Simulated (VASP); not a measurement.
The system is VRu.

```
CELL_PARAMETERS angstrom
2.99000 0.00000 0.00000
0.00000 2.99000 0.00000
0.00000 0.00000 2.99000
ATOMIC_POSITIONS crystal
V 0.50000 0.50000 0.50000
Ru 0.00000 0.00000 0.00000
```

| Property | Result |
| --- | --- |
| Program | VASP 6.6.1 |
| Task | relaxation of cell and atoms |
| Functional | PBE |
| Potentials or basis | VASP PAW PBE potentials, release 64 (V_sv, Ru_pv) |
| Cutoff | 600 eV |
| k mesh | 14 × 14 × 14 |
| Occupations | gaussian, width 0.1 eV |
| Spin | collinear spin, typed start |
| Starting moments | [0.27, 0.0] μB |

At the start: pressure 3.9 GPa; volume 13.37 Å³/atom.

Problem. How do energy, volume and symmetry change on relaxing?

Solution. Over 3 steps the energy falls by 2.4 meV/atom and the volume is 13.57 Å³/atom (+1.5 %); space group Pm-3m (No. 221, to 0.05 Å); moment 0.00 μB per cell.

The path:
| step | energy change (eV) | largest force (eV/Å) | pressure (GPa) | volume (Å³) |
| --- | --- | --- | --- | --- |
| 1 | 0.0000 | 0.0000 | 3.93 | 26.73 |
| 2 | 0.0165 | 0.0000 | -7.52 | 28.02 |
| 3 | -0.0048 | 0.0000 | -0.04 | 27.14 |

Final structure:
```
CELL_PARAMETERS angstrom
3.00517 0.00000 0.00000
0.00000 3.00517 0.00000
0.00000 0.00000 3.00517
ATOMIC_POSITIONS crystal
V 0.50000 0.50000 0.50000
Ru 0.00000 0.00000 0.00000
```

The PBE cell relaxation behind this (2 atoms in its input) needed 82 s (wall time) on one MPI rank of Intel Xeon 6975P-C (Granite Rapids). The command was `mpirun -np 1 vasp_std > vasp.out`. The host was shared with other jobs, which can slow a run.
